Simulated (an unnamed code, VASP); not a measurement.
One calculation of TiNi, two programs

The input INCAR:

```
ALGO = Fast
EDIFF = 1E-6
ENCUT = 520
GGA = PE
ISIF = 2
ISMEAR = -1
ISPIN = 2
LASPH = True
LCHARG = True
LELF = True
LMAXMIX = 4
LORBIT = 11
LREAL = False
LVHAR = True
LWAVE = False
MAGMOM = 1 1
NBANDS = 22
NELM = 150
PREC = Accurate
SIGMA = 0.05
```

The input KPOINTS:

```
k-points
0
Gamma
  9 9 9
```

POSCAR

```
TiNi
1.0
    3.0273872988      0.0000000000      0.0000000000
    0.0000000000      3.0273872988      0.0000000000
    0.0000000000      0.0000000000      3.0273872988
Ni Ti
1 1
Direct
    0.0000000000      0.0000000000      0.0000000000
    0.5000000000      0.5000000000      0.5000000000
```

File input.yaml:

```yaml
crystal:
  lattice:
    - [3.0273872988, 0.0, 0.0]
    - [0.0, 3.0273872988, 0.0]
    - [0.0, 0.0, 3.0273872988]
  atoms:
    - { symbol: Ni, position: [0.0, 0.0, 0.0], spin: 1.0 }
    - { symbol: Ti, position: [0.5, 0.5, 0.5], spin: 1.0 }
kpoints:
  mp_grid: { grid: [9, 9, 9] }
scf:
  occupations: { method: fermi_dirac, width: 0.05 }
hamiltonian:
  xc: pbe
  pseudopotentials: { kind: all_electron, lapw: { basis_error: 0.0005 } }
magnetization:
  spin_polarized: true
output:
  forces: true
  stress: true
  eigenvalues: true
```

Change from the starting cell: volume scaled by 1.04.

Alike in both runs: task single point; functional PBE; k mesh 9 × 9 × 9; occupations fermi-dirac, width 0.05 eV; collinear spin.

|  | VASP | unnamed code |
| --- | --- | --- |
| version | VASP 6.6.1 | unnamed code |
| potentials or method | VASP PAW PBE potentials, release 64 (Ni, Ti_sv) | all-electron LAPW, scalar-relativistic |
| plane-wave cutoff (eV) | 520 | see its input |

The unnamed code gave:

- gap on the k mesh at the Fermi level (eV): none
- pressure (GPa): -2.6
- net moment per atom (μB): 0.00

Estimate VASP's values.

gap on the k mesh at the Fermi level (eV): none; pressure (GPa): -2.5; net moment per atom (μB): 0.01.

A gap of «none» marks a metal or a gap that the smearing closes. The unnamed code ran all-electron here, so the differences hold the error of VASP's frozen core and of both bases.

Caveats: the starting moments weren't kept (unnamed code).

Time and hardware:

|  | VASP | unnamed code |
| --- | --- | --- |
| wall time | not given | 18 s |
| run on | 1 core | 2 threads |
| processor | AMD EPYC 7571 | Arm Neoverse V1 |
| launch command | `mpirun -np 1 vasp_std > vasp.out` | `dft run input.yaml --threads 2 --pin off --max-ram 5120MiB --backend cpu --events-out ev --progress --plain --runs-dir out` |

Each time is that of a single run on a shared host, so it is rough. A time includes anything else that the run computed. The unnamed code was a development build.
